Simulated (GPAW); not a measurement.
# CuCl2 (P4/mmm) in GPAW: phonons with PBE

Aim: the phonons of CuCl2 with PBE.

Program: GPAW 26.7.0. These are calculated values, not measurements. Logs are shortened: lines on timing, memory, paths and dates and some standing lists are left out, and cuts for length are marked. The log counts tension as positive stress, the text compression.

## 1. The crystal as given

It takes space group P4/mmm (No. 123, tetragonal). The conventional cell has a = 4.521 Å, b = 4.521 Å, c = 4.318 Å, α = 90.00°, β = 90.00°, γ = 90.00°. Cu (site symmetry 4/mmm) is surrounded by 4 Cl at 2.26 Å. Around Cl (site symmetry mmm) lie 2 Cu at 2.26 Å.

Measurements of this composition are mostly on another form, of space group No. 12.

## 2. Phonons, PBE

The input, run.py:

```python
import json
import numpy as np
from ase import Atoms
from ase.constraints import FixSymmetry
from ase.filters import FrechetCellFilter
from ase.io import read, write
from ase.optimize import BFGS
from phonopy import Phonopy
from phonopy.structure.atoms import PhonopyAtoms
from gpaw import GPAW, PW

atoms = read('POSCAR')

calc = GPAW(mode=PW(600),
            xc='PBE',
            kpts={'size': (4, 4, 5), 'gamma': True},
            occupations={'name': 'fermi-dirac', 'width': 0.05},
            nbands=25,
            convergence={'density': 1e-06, 'eigenstates': 1e-09},
            maxiter=150,
            txt='gpaw.txt')
atoms.calc = calc
atoms.set_constraint(FixSymmetry(atoms))
BFGS(FrechetCellFilter(atoms), trajectory='relax.traj', logfile='-').run(fmax=0.005, steps=40)
atoms.set_constraint()
energy = atoms.get_potential_energy()
forces = atoms.get_forces()
stress = atoms.get_stress()
calc.write('gs.gpw')
write('result.traj', atoms)
print('Cell:', atoms.cell.cellpar().round(4))
print(atoms.get_scaled_positions().round(5))

def force_constants(scale):
    unit = PhonopyAtoms(symbols=atoms.get_chemical_symbols(), cell=atoms.cell[:] * scale**(1 / 3),
                        scaled_positions=atoms.get_scaled_positions())
    ph = Phonopy(unit, supercell_matrix=np.diag([1, 1, 1]), primitive_matrix=np.eye(3), symprec=1e-4)
    ph.generate_displacements(distance=0.02)
    forces = []
    for i, sc in enumerate(ph.supercells_with_displacements):
        a = Atoms(sc.symbols, cell=sc.cell, scaled_positions=sc.scaled_positions, pbc=True)
        c = GPAW(mode=PW(510),
                 xc='PBE',
                 kpts={'size': (4, 4, 5), 'gamma': True},
                 occupations={'name': 'fermi-dirac', 'width': 0.05},
                 nbands=25,
                 convergence={'density': 1e-06, 'eigenstates': 1e-09},
                 maxiter=150,
                 txt=f'disp-{scale:.3f}-{i:02d}.txt')
        a.calc = c
        f = a.get_forces()
        forces.append(f - f.mean(axis=0))
        print(f'displacement {i}: drift', f.mean(axis=0).round(5), flush=True)
    ph.forces = forces
    ph.produce_force_constants()
    ph.symmetrize_force_constants()
    return ph

qpoints = [[0.0, 0.0, 0.0]]
results = {}
for scale in [1.0]:
    ph = force_constants(scale)
    ph.run_qpoints(qpoints)
    nu = ph.qpoints.frequencies * 33.35641  # THz to cm^-1
    results[f'{scale:.3f}'] = nu.tolist()
    for qp, f in zip(qpoints, nu):
        print(scale, np.round(qp, 4), f.round(2))
json.dump(results, open('phonons.json', 'w'))
```

The input, POSCAR:

```
CuCl2
1.0
    4.5206480000      0.0000000000      0.0000000000
    0.0000000000      4.5206480000      0.0000000000
    0.0000000000      0.0000000000      4.3177120000
Cu Cl
1 2
Direct
    0.0000000000      0.0000000000      0.0000000000
    0.0000000000      0.5000000000      0.0000000000
    0.5000000000      0.0000000000      0.0000000000
```

Potentials or basis: GPAW PAW data sets (gpaw-data 1.2.1), pw.

The run is started by

```console
OMP_NUM_THREADS=1 python run.py
```

gpaw.txt:

```text
__  _  _
 | _ |_)|_||  |
 |__||  | ||/\| - 26.7.0

Input parameters:
  mode=PW(ecut=600.0),
  convergence={'density': 1e-06, 'eigenstates': 1e-09},
  kpts=MonkhorstPack(size=(4, 4, 5), gamma=True),
  maxiter=150,
  nbands=25,
  occupations=Occupations(name='fermi-dirac', width=0.05),
  xc=XC(name='PBE')

Diagonalizing LCAO Hamiltonian
Converting LCAO to pw mode
    .----------.
   /|          |
  / |          |
 *  |          |
 |  |          |
 |  .----------.
 | Cl         /
 |/          /
 Cu----Cl---*

Atoms  # Å, Bohr magnetons
|   | symbol |        x |        y |        z |    initial magnetic moments |
|---|--------|----------|----------|----------|-----------------------------|
| 0 |     Cu | 0.000000 | 0.000000 | 0.000000 | ( 0.0000,  0.0000,  0.0000) |
| 1 |     Cl | 0.000000 | 2.260324 | 0.000000 | ( 0.0000,  0.0000,  0.0000) |
| 2 |     Cl | 2.260324 | 0.000000 | 0.000000 | ( 0.0000,  0.0000,  0.0000) |

Unit cell  # Å
| periodic |        x |        y |        z |  lengths |    angles |
|----------|----------|----------|----------|----------|-----------|
|      yes | 4.520648 | 0.000000 | 0.000000 | 4.520648 | 90.000000 |
|      yes | 0.000000 | 4.520648 | 0.000000 | 4.520648 | 90.000000 |
|      yes | 0.000000 | 0.000000 | 4.317712 | 4.317712 | 90.000000 |

Number of symmetries: 16
Symmetry operations  # r_c * U_cc + t_c -> r_c
|    | kind |            matrix            |
|----|------|------------------------------|
|  0 |  E   |  1, 0, 0,  0, 1, 0,  0, 0, 1 |
|  1 |  σ   |  1, 0, 0,  0, 1, 0,  0, 0,-1 |
|  2 |  σ   |  1, 0, 0,  0,-1, 0,  0, 0, 1 |
|  3 |  C2  |  1, 0, 0,  0,-1, 0,  0, 0,-1 |
|  4 |  σ   |  0, 1, 0,  1, 0, 0,  0, 0, 1 |
|  5 |  C2  |  0, 1, 0,  1, 0, 0,  0, 0,-1 |
|  6 |  C4  |  0, 1, 0, -1, 0, 0,  0, 0, 1 |
|  7 |  S4  |  0, 1, 0, -1, 0, 0,  0, 0,-1 |
|  8 |  C4  |  0,-1, 0,  1, 0, 0,  0, 0, 1 |
[... 199 lines left out ...]
No gap
No difference between direct/indirect transitions

Stress tensor  # eV/Ang^3
|         x |         y |         z |
|-----------|-----------|-----------|
| -0.002936 |  0.000000 |  0.000000 |
|  0.000000 | -0.002936 |  0.000000 |
|  0.000000 |  0.000000 | -0.001225 |

Forces  # eV/Ang
|        x |       y |       z |
|----------|---------|---------|
|  0.00000 | 0.00000 | 0.00000 |  # Cu   0
| -0.00000 | 0.00000 | 0.00000 |  # Cl   1
|  0.00000 | 0.00000 | 0.00000 |  # Cl   2

Interpolating wave functions to new cell
    .----------.
   /|          |
  / |          |
 *  |          |
 |  |          |
 |  .----------.
 | /          /
 |/l         /
 Cu---Cl----*

Atoms  # Å, Bohr magnetons
|   | symbol |        x |        y |        z |    initial magnetic moments |
|---|--------|----------|----------|----------|-----------------------------|
| 0 |     Cu | 0.000000 | 0.000000 | 0.000000 | ( 0.0000,  0.0000,  0.0000) |
| 1 |     Cl | 0.000000 | 2.261254 | 0.000000 | ( 0.0000,  0.0000,  0.0000) |
| 2 |     Cl | 2.261254 | 0.000000 | 0.000000 | ( 0.0000,  0.0000,  0.0000) |

Unit cell  # Å
| periodic |        x |        y |        z |  lengths |    angles |
|----------|----------|----------|----------|----------|-----------|
|      yes | 4.522508 | 0.000000 | 0.000000 | 4.522508 | 90.000000 |
|      yes | 0.000000 | 4.522508 | 0.000000 | 4.522508 | 90.000000 |
|      yes | 0.000000 | 0.000000 | 4.318453 | 4.318453 | 90.000000 |

Number of symmetries: 16
Symmetry operations  # r_c * U_cc + t_c -> r_c
|    | kind |            matrix            |
|----|------|------------------------------|
|  0 |  E   |  1, 0, 0,  0, 1, 0,  0, 0, 1 |
|  1 |  σ   |  1, 0, 0,  0, 1, 0,  0, 0,-1 |
|  2 |  σ   |  1, 0, 0,  0,-1, 0,  0, 0, 1 |
|  3 |  C2  |  1, 0, 0,  0,-1, 0,  0, 0,-1 |
|  4 |  σ   |  0, 1, 0,  1, 0, 0,  0, 0, 1 |
|  5 |  C2  |  0, 1, 0,  1, 0, 0,  0, 0,-1 |
|  6 |  C4  |  0, 1, 0, -1, 0, 0,  0, 0, 1 |
|  7 |  S4  |  0, 1, 0, -1, 0, 0,  0, 0,-1 |
|  8 |  C4  |  0,-1, 0,  1, 0, 0,  0, 0, 1 |
[... 194 lines left out ...]
No gap
No difference between direct/indirect transitions

Stress tensor  # eV/Ang^3
|         x |         y |         z |
|-----------|-----------|-----------|
| -0.002518 |  0.000000 |  0.000000 |
|  0.000000 | -0.002518 |  0.000000 |
|  0.000000 |  0.000000 | -0.001221 |

[... 270 lines left out ...]

Number of symmetries: 16
Symmetry operations  # r_c * U_cc + t_c -> r_c
|    | kind |            matrix            |
|----|------|------------------------------|
|  0 |  E   |  1, 0, 0,  0, 1, 0,  0, 0, 1 |
|  1 |  σ   |  1, 0, 0,  0, 1, 0,  0, 0,-1 |
|  2 |  σ   |  1, 0, 0,  0,-1, 0,  0, 0, 1 |
|  3 |  C2  |  1, 0, 0,  0,-1, 0,  0, 0,-1 |
|  4 |  σ   |  0, 1, 0,  1, 0, 0,  0, 0, 1 |
|  5 |  C2  |  0, 1, 0,  1, 0, 0,  0, 0,-1 |
|  6 |  C4  |  0, 1, 0, -1, 0, 0,  0, 0, 1 |
|  7 |  S4  |  0, 1, 0, -1, 0, 0,  0, 0,-1 |
|  8 |  C4  |  0,-1, 0,  1, 0, 0,  0, 0, 1 |
[... 197 lines left out ...]
Stress tensor  # eV/Ang^3
|        x |        y |         z |
|----------|----------|-----------|
| 0.000287 | 0.000000 |  0.000000 |
| 0.000000 | 0.000287 |  0.000000 |
| 0.000000 | 0.000000 | -0.001189 |

Forces  # eV/Ang
|       x |       y |       z |
|---------|---------|---------|
| 0.00000 | 0.00000 | 0.00000 |  # Cu   0
| 0.00000 | 0.00000 | 0.00000 |  # Cl   1
| 0.00000 | 0.00000 | 0.00000 |  # Cl   2

Interpolating wave functions to new cell
[... 4 lines left out ...]
Atoms  # Å, Bohr magnetons
|   | symbol |        x |        y |        z |    initial magnetic moments |
|---|--------|----------|----------|----------|-----------------------------|
| 0 |     Cu | 0.000000 | 0.000000 | 0.000000 | ( 0.0000,  0.0000,  0.0000) |
| 1 |     Cl | 0.000000 | 2.270494 | 0.000000 | ( 0.0000,  0.0000,  0.0000) |
| 2 |     Cl | 2.270494 | 0.000000 | 0.000000 | ( 0.0000,  0.0000,  0.0000) |

Unit cell  # Å
| periodic |         x |        y |        z |  lengths |    angles |
|----------|-----------|----------|----------|----------|-----------|
|      yes |  4.540987 | 0.000000 | 0.000000 | 4.540987 | 90.000000 |
|      yes |  0.000000 | 4.540987 | 0.000000 | 4.540987 | 90.000000 |
|      yes | -0.000000 | 0.000000 | 4.356432 | 4.356432 | 90.000000 |

Number of symmetries: 16
Symmetry operations  # r_c * U_cc + t_c -> r_c
|    | kind |            matrix            |
|----|------|------------------------------|
|  0 |  E   |  1, 0, 0,  0, 1, 0,  0, 0, 1 |
|  1 |  σ   |  1, 0, 0,  0, 1, 0,  0, 0,-1 |
|  2 |  σ   |  1, 0, 0,  0,-1, 0,  0, 0, 1 |
|  3 |  C2  |  1, 0, 0,  0,-1, 0,  0, 0,-1 |
|  4 |  σ   |  0, 1, 0,  1, 0, 0,  0, 0, 1 |
|  5 |  C2  |  0, 1, 0,  1, 0, 0,  0, 0,-1 |
|  6 |  C4  |  0, 1, 0, -1, 0, 0,  0, 0, 1 |
|  7 |  S4  |  0, 1, 0, -1, 0, 0,  0, 0,-1 |
|  8 |  C4  |  0,-1, 0,  1, 0, 0,  0, 0, 1 |
[... 196 lines left out ...]
No gap
No difference between direct/indirect transitions

Stress tensor  # eV/Ang^3
|        x |        y | 
[... cut ...]
me:    Chlorine
    Z:       17.0
    valence: 7
    core:    10
    charge:  0.0  # [|e|]
    compensation charges:
      type: gauss
      rc: 0.25  # [Å]
      lmax: 2
    cutoffs:
      filter: 1.40  # [Å]
      core: 1.49  # [Å]
    projectors
    | kind |    occ | energy [eV] | rcut [Å] |
    |------|--------|-------------|----------|
    |   3s |  2.000 |     -20.689 |    0.794 |
    |   3p |  5.000 |      -8.594 |    0.794 |
    |    s |        |       6.523 |    0.794 |
[... 120 lines left out ...]
Atoms  # Å, Bohr magnetons
|   | symbol |        x |        y |        z |    initial magnetic moments |
|---|--------|----------|----------|----------|-----------------------------|
| 0 |     Cu | 0.000000 | 0.000000 | 0.000000 | ( 0.0000,  0.0000,  0.0000) |
| 1 |     Cl | 0.000000 | 2.268225 | 0.000000 | ( 0.0000,  0.0000,  0.0000) |
| 2 |     Cl | 2.268225 | 0.000000 | 0.000000 | ( 0.0000,  0.0000,  0.0000) |

Unit cell  # Å
| periodic |         x |        y |        z |  lengths |    angles |
|----------|-----------|----------|----------|----------|-----------|
|      yes |  4.536449 | 0.000000 | 0.000000 | 4.536449 | 90.000000 |
|      yes |  0.000000 | 4.536449 | 0.000000 | 4.536449 | 90.000000 |
|      yes | -0.000000 | 0.000000 | 4.664028 | 4.664028 | 90.000000 |

Number of symmetries: 16
Symmetry operations  # r_c * U_cc + t_c -> r_c
|    | kind |            matrix            |
|----|------|------------------------------|
|  0 |  E   |  1, 0, 0,  0, 1, 0,  0, 0, 1 |
|  1 |  σ   |  1, 0, 0,  0, 1, 0,  0, 0,-1 |
|  2 |  σ   |  1, 0, 0,  0,-1, 0,  0, 0, 1 |
|  3 |  C2  |  1, 0, 0,  0,-1, 0,  0, 0,-1 |
|  4 |  σ   |  0, 1, 0,  1, 0, 0,  0, 0, 1 |
|  5 |  C2  |  0, 1, 0,  1, 0, 0,  0, 0,-1 |
|  6 |  C4  |  0, 1, 0, -1, 0, 0,  0, 0, 1 |
|  7 |  S4  |  0, 1, 0, -1, 0, 0,  0, 0,-1 |
|  8 |  C4  |  0,-1, 0,  1, 0, 0,  0, 0, 1 |
[... 197 lines left out ...]
No gap
No difference between direct/indirect transitions

Stress tensor  # eV/Ang^3
|        x |        y |        z |
|----------|----------|----------|
| 0.000364 | 0.000000 | 0.000000 |
| 0.000000 | 0.000364 | 0.000000 |
| 0.000000 | 0.000000 | 0.000006 |

Forces  # eV/Ang
|        x |       y |       z |
|----------|---------|---------|
| -0.00000 | 0.00000 | 0.00000 |  # Cu   0
| -0.00000 | 0.00000 | 0.00000 |  # Cl   1
|  0.00000 | 0.00000 | 0.00000 |  # Cl   2

Interpolating wave functions to new cell

         Cl
       Cu   Cl

Atoms  # Å, Bohr magnetons
|   | symbol |        x |        y |         z |    initial magnetic moments |
|---|--------|----------|----------|-----------|-----------------------------|
| 0 |     Cu | 0.000000 | 0.000000 |  0.000000 | ( 0.0000,  0.0000,  0.0000) |
| 1 |     Cl | 0.000000 | 2.267464 |  0.000000 | ( 0.0000,  0.0000,  0.0000) |
| 2 |     Cl | 2.267464 | 0.000000 | -0.000000 | ( 0.0000,  0.0000,  0.0000) |

Unit cell  # Å
| periodic |         x |        y |         z |  lengths |    angles |
|----------|-----------|----------|-----------|----------|-----------|
|      yes |  4.534929 | 0.000000 | -0.000000 | 4.534929 | 90.000000 |
|      yes |  0.000000 | 4.534929 |  0.000000 | 4.534929 | 90.000000 |
|      yes | -0.000000 | 0.000000 |  4.666906 | 4.666906 | 90.000000 |

Number of symmetries: 16
Symmetry operations  # r_c * U_cc + t_c -> r_c
|    | kind |            matrix            |
|----|------|------------------------------|
|  0 |  E   |  1, 0, 0,  0, 1, 0,  0, 0, 1 |
|  1 |  σ   |  1, 0, 0,  0, 1, 0,  0, 0,-1 |
|  2 |  σ   |  1, 0, 0,  0,-1, 0,  0, 0, 1 |
|  3 |  C2  |  1, 0, 0,  0,-1, 0,  0, 0,-1 |
|  4 |  σ   |  0, 1, 0,  1, 0, 0,  0, 0, 1 |
|  5 |  C2  |  0, 1, 0,  1, 0, 0,  0, 0,-1 |
|  6 |  C4  |  0, 1, 0, -1, 0, 0,  0, 0, 1 |
|  7 |  S4  |  0, 1, 0, -1, 0, 0,  0, 0,-1 |
|  8 |  C4  |  0,-1, 0,  1, 0, 0,  0, 0, 1 |
[... 194 lines left out ...]
No gap
No difference between direct/indirect transitions

Stress tensor  # eV/Ang^3
|        x |        y |        z |
|----------|----------|----------|
| 0.000060 | 0.000000 | 0.000000 |
| 0.000000 | 0.000060 | 0.000000 |
| 0.000000 | 0.000000 | 0.000013 |

Forces  # eV/Ang
|        x |       y |       z |
|----------|---------|---------|
|  0.00000 | 0.00000 | 0.00000 |  # Cu   0
| -0.00000 | 0.00000 | 0.00000 |  # Cl   1
|  0.00000 | 0.00000 | 0.00000 |  # Cl   2

# Writing to gs.gpw (mode='')
```

Run time: 13 min. Hardware: 1 thread of Intel Xeon at 2.50GHz (Skylake/Cascade Lake), shared host; peak memory 0.32 GiB.

What came out:

| Property | Result |
| --- | --- |
| Free energy | -8.2386 eV |
| Relaxed volume | 31.99 Å³/atom |
| Relaxed cell | a = 4.535 Å, b = 4.535 Å, c = 4.667 Å, α = 90.00°, β = 90.00°, γ = 90.00° |
| Space group after relaxing (to 0.05 Å) | P4/mmm (No. 123) |
| Pressure after relaxing | 0.0 GPa |
| Band gap on the k mesh | none (metal or under the smearing width) |
| Highest phonon frequency at Γ | 326 cm⁻¹ |
| Most unstable mode | 92i cm⁻¹ |

Final structure:
```
CELL_PARAMETERS angstrom
4.53493 0.00000 0.00000
0.00000 4.53493 0.00000
0.00000 0.00000 4.66691
ATOMIC_POSITIONS crystal
Cu 0.00000 0.00000 0.00000
Cl 0.00000 0.50000 0.00000
Cl 0.50000 0.00000 0.00000
```

Levels at points of the mesh, in eV from the Fermi level:
```
           k point  band 8  band 9  band 10  band 11  band 12  band 13  band 14  band 15  band 16  band 17
(0.00, 0.00, 0.00)   -1.97   -1.97    -1.79    -1.15    -0.92    -0.92     2.55     5.93     9.13     9.57
(0.50, 0.00, 0.00)   -1.86   -1.83    -1.78    -1.06    -0.78    -0.65     5.72     7.29     7.60     8.64
(0.50, 0.50, 0.00)   -1.60   -1.25    -0.63    -0.63    -0.04     1.49     6.04     7.54     7.69     7.69
```

Phonon frequencies in cm⁻¹ (negative: imaginary):
```tsv
q point	frequencies
(0.000, 0.000, 0.000)	-92 -83 0 0 0 35 35 326 326
```

Caveat: with these Cu and Au data sets, volumes or pressures lay over 1.5 % or 2 GPa off other programs in two to four cells of ten; the cutoff is short for stress and forces, so pressures can be off by a GPa or more; some modes are imaginary; this functional lacks dispersion, which binds the layers, so the pressure and a relaxed spacing across them are unreliable; an odd number of electrons without spin polarisation forces a metal; a magnetic or distorted state may lie lower; the run has no spin polarisation; semilocal functionals often make such compounds metallic where correlation or magnetic order opens a gap, which also shifts bond lengths.
